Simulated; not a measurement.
An input and the part of its output that reports the observables at the nuclei.

The cell is a Materials Project structure (computed, not necessarily an observed phase).

```yaml
crystal:
  lattice:
    - [5.88374911, 0.0, 0.0]
    - [0.0, 11.40621195, 0.0]
    - [0.0, 0.0, 3.4929671]
  atoms:
    - { symbol: Lu, position: [0.37031982, 0.6501797, 0.0] }
    - { symbol: Lu, position: [0.62968018, 0.3498203, 0.0] }
    - { symbol: Lu, position: [0.87031982, 0.8498203, 0.0] }
    - { symbol: Lu, position: [0.12968018, 0.1501797, 0.0] }
    - { symbol: Al, position: [0.3618682, 0.91003176, 0.0] }
    - { symbol: Al, position: [0.6381318, 0.08996824, 0.0] }
    - { symbol: Al, position: [0.8618682, 0.58996824, 0.0] }
    - { symbol: Al, position: [0.1381318, 0.41003176, 0.0] }
    - { symbol: B, position: [0.02538752, 0.69324345, 0.5] }
    - { symbol: B, position: [0.97461248, 0.30675655, 0.5] }
    - { symbol: B, position: [0.52538752, 0.80675655, 0.5] }
    - { symbol: B, position: [0.47461248, 0.19324345, 0.5] }
    - { symbol: B, position: [0.11454434, 0.54761189, 0.5] }
    - { symbol: B, position: [0.88545566, 0.45238811, 0.5] }
    - { symbol: B, position: [0.61454434, 0.95238811, 0.5] }
    - { symbol: B, position: [0.38545566, 0.04761189, 0.5] }
    - { symbol: B, position: [0.29121247, 0.31269129, 0.5] }
    - { symbol: B, position: [0.70878753, 0.68730871, 0.5] }
    - { symbol: B, position: [0.79121247, 0.18730871, 0.5] }
    - { symbol: B, position: [0.20878753, 0.81269129, 0.5] }
    - { symbol: B, position: [0.36738657, 0.46942396, 0.5] }
    - { symbol: B, position: [0.63261343, 0.53057604, 0.5] }
    - { symbol: B, position: [0.86738657, 0.03057604, 0.5] }
    - { symbol: B, position: [0.13261343, 0.96942396, 0.5] }
kpoints:
  mp_grid: { grid: [6, 3, 9] }
scf:
  occupations: { method: fermi_dirac, width: 0.05 }
hamiltonian:
  xc: r2scan
  pseudopotentials: { kind: paw }
output:
  forces: true
  stress: true
  populations: true
  efg:
    quadrupole_moments_barn: { Lu: 3.49, Al: 0.1466, B: 0.04059 }
    contact_densities: true
```

```sh
dft run input.yaml --threads 1 --pin off --max-ram 2560MiB --backend cpu --events-out ev --progress --plain --runs-dir out
```

Of the output, the block on the nuclei alone is shown; the set-up, the SCF iterations, energies, forces and stress are cut. One atom of each set with nearly equal values is shown.

```
--- PAW observables at the nuclei: V_zz in 10²¹ V/m², potentials from the cell's mean, atoms counted from 1 ---
  atom   1  Lu V_zz =    -3.562566   η = 0.6833   by run symmetry: allowed   C_q = -300.6372 MHz
            electrostatic potential = -13871.142662 V   contact ρ = 6961514.091796 e/Å³
  atom   5  Al V_zz =    +0.704626   η = 0.1398   by run symmetry: allowed   C_q = +2.4977 MHz
            electrostatic potential = -1234.778441 V   contact ρ = 10063.093496 e/Å³
  atom   9  B  V_zz =    +1.025625   η = 0.8486   by run symmetry: allowed   C_q = +1.0066 MHz
            electrostatic potential = -331.315146 V   contact ρ = 484.782692 e/Å³
  atom  13  B  V_zz =    +1.388946   η = 0.1012   by run symmetry: allowed   C_q = +1.3632 MHz
            electrostatic potential = -331.768481 V   contact ρ = 485.031428 e/Å³
  atom  17  B  V_zz =    -0.808547   η = 0.7651   by run symmetry: allowed   C_q = -0.7936 MHz
            electrostatic potential = -331.183431 V   contact ρ = 484.774137 e/Å³
  atom  21  B  V_zz =    +1.108239   η = 0.8681   by run symmetry: allowed   C_q = +1.0877 MHz
            electrostatic potential = -331.506380 V   contact ρ = 484.807366 e/Å³
```

Hardware: 1 thread of Intel Xeon Platinum 8259CL CPU @ 2.50GHz (Skylake/Cascade Lake) (x86_64; 32 cores open to the job, memory cap 2.5 GiB, no GPU), a shared host with a load of 0.7 a core. Wall time 3.8 min, CPU time 3.8 min, peak memory 1.6 GiB.

The run finds no gap above 0.1 eV (a metal, or nearly one), so the gradients can move by 10 % or more with the k-mesh. Without spin–orbit coupling the gradients at and beside Lu can be off by some per cent, at some sites by more. With these PAW files V_zz is typically within 2 to 3 % of all-electron values, but misses above 10 % occur on Al.
